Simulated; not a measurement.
Crystal: CsHgF3.

```
Hg Cs F
1.0
     4.57000    0.00000    0.00000
     0.00000    4.57000    0.00000
     0.00000    0.00000    4.57000
Hg Cs F
1 1 3
Direct
  0.50000 0.50000 0.50000
  0.00000 0.00000 0.00000
  0.50000 0.50000 0.00000
  0.50000 0.00000 0.50000
  0.00000 0.50000 0.50000
```

* Program: an electronic-structure code
* Task: single point
* Functional: PBE
* Potentials or basis: built-in PAW
* Cutoff: 420 eV (not typed: the program's choice for these potentials)
* k mesh: 6 × 6 × 6
* Occupations: fermi-dirac, width 0.05 eV
* Spin: no spin polarisation

On this cell: pressure 3.6 GPa; largest force zero by symmetry; band gap on the k mesh 0.67 eV, indirect (least direct gap 2.82 eV).

The same run follows on a disturbed copy (atoms moved at random, drawn with an rms of 0.05 Å):

```xyz
5
Lattice="4.5700 0.0000 0.0000 0.0000 4.5700 0.0000 0.0000 0.0000 4.5700" Properties=species:S:1:pos:R:3 pbc="T T T"
Hg    2.2400    2.2391    2.3011
Cs    0.0203    0.0033    0.0050
F     2.2758    2.2947    0.0321
F     2.2931   -0.0478    2.2574
F    -0.0462    2.2736    2.2869
```

Question: What does the disturbed cell give?

Answer: The energy moves by +1.6 meV/atom; pressure 3.6 GPa; largest force 0.188 eV/Å; band gap on the k mesh 0.67 eV, indirect (least direct gap 2.81 eV).

Forces on the atoms (eV/Å):
```
Hg   0.018 -0.002  0.123
Cs  -0.073 -0.049  0.003
F   -0.012 -0.025 -0.186
F   -0.019  0.093  0.036
F    0.086 -0.017  0.024
```

Caveats: spin-orbit coupling is left out, which moves the levels of the heavy elements.

A k mesh can miss the band edges.

Timing: of two timed runs behind this (PBE single point; inputs of 5 atoms), the shorter took 1.8 s of wall time and the longer 20 s, on 2 threads of Arm Neoverse V1. Launch command: `dft run input.yaml --threads 2 --pin off --max-ram 5120MiB --backend cpu --events-out ev --progress --plain --runs-dir out`. The hosts were shared with other jobs. The program was a development build.
